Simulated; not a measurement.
# Relaxing TiOs

These are results of DFT PBEsol, scalar-relativistic, plane waves, PAW, not measurements. Run with 420 eV cutoff, 14×14×14 k-mesh, Gaussian smearing of 0.10 eV, no spin polarisation.

What was changed: relaxed at 8 GPa.

Spin–orbit coupling is left out, which can shift energies with elements as heavy as these.

Other phases may be more stable at this pressure.

Command:

```bash
dft run input.yaml --threads 1 --pin off --max-ram 2560MiB --backend cpu --events-out ev --progress --plain --runs-dir out
```

Input:

```yaml
crystal:
  lattice:
    - [3.0329755961, 0.0, 0.0]
    - [0.0, 3.0329755961, 0.0]
    - [0.0, 0.0, 3.0329755961]
  atoms:
    - { symbol: Ti, position: [0.5, 0.5, 0.5] }
    - { symbol: Os, position: [0.0, 0.0, 0.0] }
basis:
  ecutwfc: 420
kpoints:
  mp_grid: { grid: [14, 14, 14] }
hamiltonian:
  xc: pbesol
scf:
  occupations: { method: gaussian, width: 0.1 }
output:
  forces: true
  stress: true
  eigenvalues: true
relax:
  adjacent_minimum: "off"
  f_tol: 0.008
  max_steps: 50
  cell: { stress_tol: 0.08, p_target: 8.0 }
```

F is the free energy. Steps run on the plane waves of an earlier cell, but the last one, and at times one on the way, on a freshly chosen basis, so a repeated geometry can differ a little in energy. The relaxation lowers the enthalpy F + PV at the target pressure, so F itself can rise.

Steps:

| step | F − F(1) (eV) | largest force component (eV/Å) | V (Å³/atom) | P (GPa) |
| --- | --- | --- | --- | --- |
| 1 | 0.0000 | 0.000 | 13.950 | 8.12 |
| 2 | -0.0012 | 0.000 | 13.962 | 7.86 |
| 3 | -0.0006 | 0.000 | 13.956 | 8.00 |
| 4 | -0.0006 | 0.000 | 13.956 | 8.00 |

Relaxed structure:

```yaml
crystal:
  lattice:
    - [3.03340, 0.00000, 0.00000]
    - [0.00000, 3.03340, 0.00000]
    - [0.00000, 0.00000, 3.03340]
  atoms:
    - { symbol: Ti, position: [0.50000, 0.50000, 0.50000] }
    - { symbol: Os, position: [0.00000, 0.00000, 0.00000] }
```

The structure is cubic, space group Pm-3m (No. 221). Conventional cell: a = 3.033 Å, b = 3.033 Å, c = 3.033 Å, α = 90.00°, β = 90.00°, γ = 90.00°. Ti (site symmetry m-3m) has 8 Os at 2.63 Å as nearest neighbours. Os (site symmetry m-3m) has 8 Ti at 2.63 Å as nearest neighbours.

The run converged. The run took 16 s on 1 thread of Arm Neoverse V1, on a shared host, peak memory 0.36 GiB.